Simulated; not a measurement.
# ThS: pressure against volume

Aim: scale the cell of ThS up and down at fixed shape and fractional positions, and get the equilibrium volume and bulk modulus with LAPW, PAW and all-electron datasets made for the crystal.

Method: DFT PBE, scalar-relativistic.

## 1. The structure to begin with

It takes space group Fm-3m (No. 225, cubic). The conventional cell has a = 5.682 Å, b = 5.682 Å, c = 5.682 Å, α = 90.00°, β = 90.00°, γ = 90.00°. Around Th (site symmetry m-3m) lie 6 S at 2.84 Å. S (site symmetry m-3m) is surrounded by 6 Th at 2.84 Å.

Structure file:

```
Th S
1.0
     0.00000    2.84100    2.84100
     2.84100    0.00000    2.84100
     2.84100    2.84100    0.00000
Th S
1 1
Cartesian
  0.0000 0.0000 0.0000
  2.8410 2.8410 2.8410
```

Structure: COD 9008744, as refined from experiment and not relaxed.

Atoms are numbered in the order of the input: Th1, S2.

## 2. Volume × 0.96, LAPW

The input, input.yaml:

```yaml
crystal:
  lattice:
    - [0.0, 2.8026034013, 2.8026034013]
    - [2.8026034013, 0.0, 2.8026034013]
    - [2.8026034013, 2.8026034013, 0.0]
  atoms:
    - { symbol: Th, position: [0.0, 0.0, 0.0] }
    - { symbol: S, position: [0.5, 0.5, 0.5] }
kpoints:
  mp_grid: { grid: [7, 7, 7] }
scf:
  occupations: { method: fermi_dirac, width: 0.03 }
hamiltonian:
  xc: pbe
  pseudopotentials: { kind: all_electron, lapw: { basis_error: 0.001 } }
output:
  forces: true
  stress: true
  eigenvalues: true
```

The program printed, cut to the lines that bear on the results:

```text
LAPW: plane waves up to 7.005 Å⁻¹, error target 1.0e-3 eV per atom; small_component_spin mean_spin; S in spheres of 1.271 Å, 14 of its electrons in bands, Dirac shells []; Th in spheres of 1.531 Å, 30 of its electrons in bands, Dirac shells []
[...]
Pseudopotentials: kind: all_electron
Pseudopotential: Th, LAPW, valence charge 30, Koelling and Harmon's equation, gaussian nucleus
Pseudopotential: S, LAPW, valence charge 14, Koelling and Harmon's equation, gaussian nucleus
Functional definition: PBE
[...]
Crystal: 2 atoms, lattice volume = 44.027 Å³
Basis set: ecut = 186.93919170295385 eV, 259 PW (Γ), exchange–correlation at level 2
Bands: 27, of which v1, the nominal top of the filled ones, is band 22 counted from 1 (21 counted from 0)
Symmetry: 48 space group operations
Space group: Fm-3m (ITA 225), of the structure as read, at distance tolerance 3.5e-5 Å
k-points: 20 of 343
[...]
SCF iter   1: F=—  HF=-730169.237839 eV  |F-HF|=—  |Δ(HF+E_count)|=         —  Δρ=1.78e-2  dr2=2.45e-1  ethr=5.57e-4  ⟨swp⟩=2.5  Hψ=3603  notcnv=0
[...]
the basis was enlarged: its passes take 116.6 KiB over the memory plan, 1 of 1 planned eigensolver slots
[...]
SCF iter   7: F=-730169.139051 eV  HF=-730169.139051 eV  |F-HF|=8.73e-9  |Δ(HF+E_count)|=   4.27e-7  Δρ=3.84e-6  dr2=4.22e-9  ethr=4.48e-10  ⟨swp⟩=3.0  Hψ=1744  notcnv=0
[...]
SCF converged after 7 iterations
Free energy (F): -730169.139051 eV
[...]
E sigma→0 (E₀):  -730169.136596 eV
Entropy (-TS):   -0.004909 eV (-2.454 meV/atom)
Fermi energy:    20.210001 eV
[...]
--- Forces (eV/Å), atoms counted from 1 ---
  atom   1  Th    -0.00000000     0.00000000     0.00000000
  atom   2  S      0.00000000     0.00000000     0.00000000
[...]
--- Stress (GPa, compression-positive) ---
        7.854843       0.000000       0.000000
        0.000000       7.854843      -0.000000
        0.000000      -0.000000       7.854843
  P = ⅓ Tr σ = 7.8548 GPa (78.548 kbar)
--- Band table (eV; the first three rows and the last of 20) ---
[...]
```

Run time: 2.6 s. Hardware: 1 thread, shared host.

Read from it: pressure 7.85 GPa; no gap.

## 3. Volume × 0.96, PAW

Changes to input.yaml since step 2:

```diff
@@ -14,3 +14,3 @@
   xc: pbe
-  pseudopotentials: { kind: all_electron, lapw: { basis_error: 0.001 } }
+  pseudopotentials: { kind: paw }
 output:
@@ -19 +19,2 @@
   eigenvalues: true
+  efg: { contact_densities: true }
```

The program printed, cut to the lines that bear on the results:

```text
Th: output.efg is read without spin–orbit coupling, which moves field gradients at and beside such atoms by some per cent and up to a factor of two; PAW files take it under magnetization.noncollinear and magnetization.spin_orbit
[...]
Pseudopotentials: kind: paw
Pseudopotential: Th, paw, valence charge 12, recommended cutoff 420 eV (normal)
Pseudopotential: S, paw, valence charge 6, recommended cutoff 420 eV (normal)
[... 1 set-up line as earlier in the session ...]
[...]
Crystal: 2 atoms, lattice volume = 44.027 Å³
Basis set: ecut = 420 eV, 869 PW (Γ), exchange–correlation on 54×54×54 points (8 copies of the dense FFT grid, shifted against one another)
Bands: 13, of which v1, the nominal top of the filled ones, is band 9 counted from 1 (8 counted from 0)
[... 2 set-up lines as earlier in the session ...]
k-points: 20 of 343
[...]
--- Forces (eV/Å), atoms counted from 1 ---
  atom   1  Th    -0.00000000     0.00000000     0.00000000
  atom   2  S      0.00000000    -0.00000000     0.00000000
[...]
--- Stress (GPa, compression-positive) ---
        7.794974       0.000000       0.000000
        0.000000       7.794974      -0.000000
        0.000000      -0.000000       7.794974
  P = ⅓ Tr σ = 7.7950 GPa (77.950 kbar)
--- PAW observables at the nuclei: V_zz in 10²¹ V/m², potentials from the cell's mean, atoms counted from 1 ---
  atom   1  Th V_zz =    -0.000000   η = 0.0000   by run symmetry: forbidden
            electrostatic potential = -20421.508928 V   contact ρ = 31074544.151774 e/Å³
  atom   2  S  V_zz =    +0.000000   η = 0.0000   by run symmetry: forbidden
            electrostatic potential = -1643.587973 V   contact ρ = 19764.946543 e/Å³
--- Band table (eV; the first three rows and the last of 20) ---
  k-point 0: bands = ["-23.9220", "-1.6423", "-1.6423", "-1.6423", "0.7802", "11.6099", "11.6099", "11.6099", "15.2246", "15.2246", "15.2246", "16.5131", "16.5131"]
[...]
```

It took 2.3 s on 1 thread, shared host.

In short: pressure 7.79 GPa; no gap.

## 4. Volume × 0.96, crystal datasets

Changes to input.yaml since step 3:

```diff
@@ -14,3 +14,3 @@
   xc: pbe
-  pseudopotentials: { kind: paw }
+  pseudopotentials: { kind: all_electron, datasets: crystal }
 output:
```

The program printed, cut to the lines that bear on the results:

```text
[...]
band count auto-derived: 22 (N_el = 18.0; filled up to band 9; 13 by the electrons, moments and atoms)
Th: output.efg is read without spin–orbit coupling, which moves field gradients at and beside such atoms by some per cent and up to a factor of two; PAW files take it under magnetization.noncollinear and magnetization.spin_orbit
[...]
[... 1 set-up line as earlier in the session ...]
Pseudopotential: Th, paw, valence charge 22, recommended cutoff 300 eV (normal), Koelling and Harmon's equation, gaussian nucleus
Pseudopotential: S, paw, valence charge 6, recommended cutoff 300 eV (normal), Koelling and Harmon's equation, gaussian nucleus
[... 1 set-up line as earlier in the session ...]
[...]
Crystal: 2 atoms, lattice volume = 44.027 Å³
Basis set: ecut = 300 eV, 531 PW (Γ), exchange–correlation on 48×48×48 points (8 copies of the dense FFT grid, shifted against one another)
[...]
--- Stress (GPa, compression-positive) ---
        7.852057       0.000000      -0.000000
       -0.000000       7.852057       0.000000
        0.000000       0.000000       7.852057
  P = ⅓ Tr σ = 7.8521 GPa (78.521 kbar)
  It holds what live shells' own plane waves past their cutoff add
--- PAW observables at the nuclei: V_zz in 10²¹ V/m², potentials from the cell's mean, atoms counted from 1 ---
  atom   1  Th V_zz =    -0.000000   η = 0.0000   by run symmetry: forbidden
            electrostatic potential = -20421.570847 V   contact ρ = 31047005.842177 e/Å³
  atom   2  S  V_zz =    -0.000000   η = 0.0000   by run symmetry: forbidden
            electrostatic potential = -1643.426070 V   contact ρ = 19783.044925 e/Å³
--- Band table (eV; the first three rows and the last of 20) ---
  k-point 0: bands = ["-19.6008", "2.6778", "2.6778", "2.6778", "5.0976", "15.9275", "15.9275", "15.9275", "19.5427", "19.5427", "19.5427", "20.8318", "20.8318", "20.8472", "21.1782", "22.8736", "22.8736", "22.8736", "23.9495", "23.9495"]
[...]
```

Wall time 4.4 s (1 thread, shared host).

Result: pressure 7.85 GPa; no gap.

## 5. Volume × 0.98, LAPW

The input, input.yaml:

```yaml
crystal:
  lattice:
    - [0.0, 2.8219323114, 2.8219323114]
    - [2.8219323114, 0.0, 2.8219323114]
    - [2.8219323114, 2.8219323114, 0.0]
  atoms:
    - { symbol: Th, position: [0.0, 0.0, 0.0] }
    - { symbol: S, position: [0.5, 0.5, 0.5] }
kpoints:
  mp_grid: { grid: [7, 7, 7] }
scf:
  occupations: { method: fermi_dirac, width: 0.03 }
hamiltonian:
  xc: pbe
  pseudopotentials: { kind: all_electron, lapw: { basis_error: 0.001 } }
output:
  forces: true
  stress: true
  eigenvalues: true
```

The program printed, cut to the lines that bear on the results:

```text
LAPW: plane waves up to 6.954 Å⁻¹, error target 1.0e-3 eV per atom; small_component_spin mean_spin; S in spheres of 1.282 Å, 14 of its electrons in bands, Dirac shells []; Th in spheres of 1.540 Å, 30 of its electrons in bands, Dirac shells []
[...]
[... 4 set-up lines as earlier in the session ...]
[...]
Crystal: 2 atoms, lattice volume = 44.944 Å³
Basis set: ecut = 184.23050326483985 eV, 259 PW (Γ), exchange–correlation at level 2
Bands: 27, of which v1, the nominal top of the filled ones, is band 22 counted from 1 (21 counted from 0)
[... 1 set-up line as earlier in the session ...]
Space group: Fm-3m (ITA 225), of the structure as read, at distance tolerance 3.6e-5 Å
k-points: 20 of 343
[...]
SCF iter   1: F=—  HF=-730169.273388 eV  |F-HF|=—  |Δ(HF+E_count)|=         —  Δρ=1.76e-2  dr2=2.48e-1  ethr=5.62e-4  ⟨swp⟩=2.4  Hψ=3600  notcnv=0
[...]
the basis was enlarged: its passes take 112.6 KiB over the memory plan, 1 of 1 planned eigensolver slots
[...]
SCF iter   7: F=-730169.175177 eV  HF=-730169.175177 eV  |F-HF|=8.73e-9  |Δ(HF+E_count)|=   4.62e-7  Δρ=3.83e-6  dr2=4.38e-9  ethr=4.62e-10  ⟨swp⟩=3.0  Hψ=1746  notcnv=0
[...]
SCF converged after 7 iterations
Free energy (F): -730169.175177 eV
[...]
E sigma→0 (E₀):  -730169.172723 eV
Entropy (-TS):   -0.004908 eV (-2.454 meV/atom)
Fermi energy:    19.791083 eV
[...]
--- Forces (eV/Å), atoms counted from 1 ---
  atom   1  Th    -0.00000000     0.00000000    -0.00000000
  atom   2  S      0.00000000    -0.00000000    -0.00000000
[...]
--- Stress (GPa, compression-positive) ---
        4.826560       0.000000      -0.000000
        0.000000       4.826560       0.000000
       -0.000000       0.000000       4.826560
  P = ⅓ Tr σ = 4.8266 GPa (48.266 kbar)
--- Band table (eV; the first three rows and the last of 20) ---
[...]
```

It took 2.6 s on 1 thread, shared host.

In short: pressure 4.83 GPa; no gap.

## 6. Volume × 0.98, PAW

Changes to input.yaml since step 5:

```diff
@@ -14,3 +14,3 @@
   xc: pbe
-  pseudopotentials: { kind: all_electron, lapw: { basis_error: 0.001 } }
+  pseudopotentials: { kind: paw }
 output:
@@ -19 +19,2 @@
   eigenvalues: true
+  efg: { contact_densities: true }
```

The program printed, cut to the lines that bear on the results:

```text
Th: output.efg is read without spin–orbit coupling, which moves field gradients at and beside such atoms by some per cent and up to a factor of two; PAW files take it under magnetization.noncollinear and magnetization.spin_orbit
[...]
[... 4 set-up lines as earlier in the session ...]
[...]
Crystal: 2 atoms, lattice volume = 44.944 Å³
Basis set: ecut = 420 eV, 893 PW (Γ), exchange–correlation on 54×54×54 points (8 copies of the dense FFT grid, shifted against one another)
Bands: 13, of which v1, the nominal top of the filled ones, is band 9 counted from 1 (8 counted from 0)
[... 2 set-up lines as earlier in the session ...]
k-points: 20 of 343
[...]
--- Forces (eV/Å), atoms counted from 1 ---
  atom   1  Th    -0.00000000     0.00000000    -0.00000000
  atom   2  S      0.00000000    -0.00000000    -0.00000000
[...]
--- Stress (GPa, compression-positive) ---
        4.767636       0.000000       0.000000
        0.000000       4.767636       0.000000
        0.000000       0.000000       4.767636
  P = ⅓ Tr σ = 4.7676 GPa (47.676 kbar)
--- PAW observables at the nuclei: V_zz in 10²¹ V/m², potentials from the cell's mean, atoms counted from 1 ---
  atom   1  Th V_zz =    -0.000000   η = 0.0000   by run symmetry: forbidden
            electrostatic potential = -20420.959721 V   contact ρ = 31074536.661683 e/Å³
  atom   2  S  V_zz =    -0.000000   η = 0.0000   by run symmetry: forbidden
            electrostatic potential = -1643.115058 V   contact ρ = 19764.979567 e/Å³
--- Band table (eV; the first three rows and the last of 20) ---
  k-point 0: bands = ["-24.3264", "-2.0484", "-2.0484", "-2.0484", "0.4970", "11.2942", "11.2942", "11.2942", "14.9144", "14.9144", "14.9144", "16.1704", "16.1704"]
[...]
```

It took 2.2 s on 1 thread, shared host.

Read from it: pressure 4.77 GPa; no gap.

[end of part 1 of 2]

Hardware used for the timed runs behind this: one thread of AMD EPYC 9R45 (Zen 5), where recorded. Some machines were shared with other jobs. The program was a development build.
